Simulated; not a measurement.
**Ca3SnN (Pm-3m): equation of state with a fit**

Where is the equilibrium volume of Ca3SnN (Pm-3m), and how stiff is it? Aim: an equation of state with a fit, for Ca3SnN (Pm-3m), run from a script.

Computed with an electronic-structure code through its Python package. Level of theory: DFT PBE, plane waves, PAW.

**1. The system**

It takes space group Pm-3m (No. 221, cubic). Conventional cell: a = 5.897 Å, b = 5.897 Å, c = 5.897 Å, α = 90.00°, β = 90.00°, γ = 90.00°. Around Ca (site symmetry 4/mmm) lie 2 Sn at 2.95 Å and 8 Ca at 4.17 Å and 4 N at 4.17 Å. Sn (site symmetry m-3m) has 6 Ca at 2.95 Å as nearest neighbours. N (site symmetry m-3m) has 12 Ca at 4.17 Å as nearest neighbours.

The script holds or builds the structure itself.

**2. The script**

eos.py

```python
# -*- coding: utf-8 -*-
"""Bulk modulus of Ca3SnN from an E(V) curve."""

import warnings

import dft as az
import numpy as np
from pymatgen.analysis.eos import EOS

vectors0 = np.array([
    [5.89699, 0.0, 0.0],
    [0.0, 5.89699, 0.0],
    [0.0, 0.0, 5.89699],
])
sites = [
    ("Ca", [0.5, 0.0, 0.0]),
    ("Ca", [0.0, 0.5, 0.0]),
    ("Ca", [0.0, 0.0, 0.5]),
    ("Sn", [0.0, 0.0, 0.0]),
    ("N", [0.5, 0.5, 0.5]),
]


def crystal_on(cell):
    crystal = az.Crystal(lattice=az.Lattice.of(cell))
    for symbol, position in sites:
        crystal = crystal.atom(symbol, position)
    return crystal


def main():
    warnings.simplefilter("ignore", az.DeckWarning)

    # scale the volume, keep shape and fractions
    volumes, energies, pressures = [], [], []
    for scale in np.linspace(0.94, 1.06, 7):
        cell = vectors0 * scale ** (1 / 3)
        setup = (
            crystal_on(cell).calculation()
            .occupations("fermi_dirac", width=0.05)
            .basis(21 * az.Ha)
            .functional("pbe")
            .kpoints(4, 4, 4)  # the mesh must be finer for metals
            .stress()  # GPa
        )
        data = setup.run(threads=1).report
        volumes.append(abs(np.linalg.det(cell)) / len(sites))
        energies.append(data["free_energy_ev"] / len(sites))
        pressures.append(np.trace(data["stress_gpa"]) / 3)
        print(f"V = {volumes[-1]:8.4f} A^3/atom  F = {energies[-1]:.5f} eV/atom  P = {pressures[-1]:8.3f} GPa")

    for form in ["vinet", "birch_murnaghan"]:
        fit = EOS(eos_name=form).fit(volumes, energies)
        print(f"{form:18s} V0 {fit.v0:8.4f} A^3/atom  B0 {fit.b0_GPa:7.1f} GPa  B1 {fit.b1:5.2f}")


if __name__ == "__main__":
    main()
```

**3. The calls as engine input**

The package turns the script's settings into the engine's input (first run):

```yaml
crystal:
  lattice:
    - [5.776609487234579, 0.0, 0.0]
    - [0.0, 5.776609487234579, 0.0]
    - [0.0, 0.0, 5.776609487234579]
  atoms:
    - { symbol: Ca, position: [0.5, 0.0, 0.0] }
    - { symbol: Ca, position: [0.0, 0.5, 0.0] }
    - { symbol: Ca, position: [0.0, 0.0, 0.5] }
    - { symbol: Sn, position: [0.0, 0.0, 0.0] }
    - { symbol: "N", position: [0.5, 0.5, 0.5] }
basis:
  ecutwfc: 571.4391111657479
kpoints:
  mp_grid:
    grid: [4, 4, 4]
hamiltonian:
  xc: pbe
scf:
  occupations:
    method: fermi_dirac
    width: 0.05
output:
  stress: true
```

**4. Running it**

Started as:

```bash
> python eos.py
```

The log of the run:

```text
V =  38.5522 A^3/atom  F = -2370.94560 eV/atom  P =    0.582 GPa
V =  39.3724 A^3/atom  F = -2370.94729 eV/atom  P =    0.086 GPa
V =  40.1927 A^3/atom  F = -2370.94656 eV/atom  P =   -0.363 GPa
V =  41.0130 A^3/atom  F = -2370.94364 eV/atom  P =   -0.769 GPa
V =  41.8332 A^3/atom  F = -2370.93874 eV/atom  P =   -1.138 GPa
V =  42.6535 A^3/atom  F = -2370.93205 eV/atom  P =   -1.471 GPa
V =  43.4737 A^3/atom  F = -2370.92374 eV/atom  P =   -1.772 GPa
vinet              V0  39.5232 A^3/atom  B0    22.3 GPa  B1  3.77
birch_murnaghan    V0  39.5230 A^3/atom  B0    22.3 GPa  B1  3.82
```

It took 36 s on 1 thread of Arm Neoverse V1, shared host; peak memory 0.63 GiB.

**5. Inputs of later runs**

The engine's inputs for some of the other runs:

Run 5, against run 1:

```diff
@@ -3,3 +3,3 @@
-    - [5.776609487234579, 0.0, 0.0]
-    - [0.0, 5.776609487234579, 0.0]
-    - [0.0, 0.0, 5.776609487234579]
+    - [5.93604405204889, 0.0, 0.0]
+    - [0.0, 5.93604405204889, 0.0]
+    - [0.0, 0.0, 5.93604405204889]
```

Run 6, against run 1:

```diff
@@ -3,3 +3,3 @@
-    - [5.776609487234579, 0.0, 0.0]
-    - [0.0, 5.776609487234579, 0.0]
-    - [0.0, 0.0, 5.776609487234579]
+    - [5.974590872733547, 0.0, 0.0]
+    - [0.0, 5.974590872733547, 0.0]
+    - [0.0, 0.0, 5.974590872733547]
```

Run 7, against run 1:

```diff
@@ -3,3 +3,3 @@
-    - [5.776609487234579, 0.0, 0.0]
-    - [0.0, 5.776609487234579, 0.0]
-    - [0.0, 0.0, 5.776609487234579]
+    - [6.012646617695585, 0.0, 0.0]
+    - [0.0, 6.012646617695585, 0.0]
+    - [0.0, 0.0, 6.012646617695585]
```

**6. Run by run**

From the records of these 7 runs:

| run | volume (Å³/atom) | energy from run 2 (meV/atom) | pressure (GPa) | SCF cycles | CPU time (s) |
| --- | --- | --- | --- | --- | --- |
| 1 | 38.552 | 1.69 | 0.58 | 9 | 4.8 |
| 2 | 39.372 | 0.00 | 0.09 | 9 | 4.7 |
| 3 | 40.193 | 0.73 | -0.36 | 9 | 4.7 |
| 4 | 41.013 | 3.65 | -0.77 | 9 | 5.1 |
| 5 | 41.833 | 8.54 | -1.14 | 9 | 4.8 |
| 6 | 42.653 | 15.23 | -1.47 | 9 | 5 |
| 7 | 43.474 | 23.55 | -1.77 | 9 | 5.1 |

Energies are free energies F = E - TS of the smeared occupations. 

**7. What came out**

| quantity | value |
| --- | --- |
| runs compared | 7 |
| range of energy | 23.55 meV/atom |
| lowest point, volume (Å³/atom) | 39.372 |
| equilibrium volume (fit) | 39.52 Å³/atom |
| bulk modulus (fit) | 22 GPa |

A third-order Birch-Murnaghan fit through the 7 points has its minimum at 39.52 Å³ an atom, 3.6 % below the typed cell, with a bulk modulus of 22 GPa and dB/dP = 3.8. From that minimum the energy rises by 1.7 meV an atom on the compressed side and 23.6 meV on the expanded side. The window is off centre, so dB/dP is rough. Caveats:
- The mesh is modest for a metal, so energies can be off by several to tens of meV an atom and pressures by half a GPa or more; differences at equal mesh fare better.
- Pressure is positive in compression.
- The structure comes from a database of computed cells and needn't be a stable or known phase.
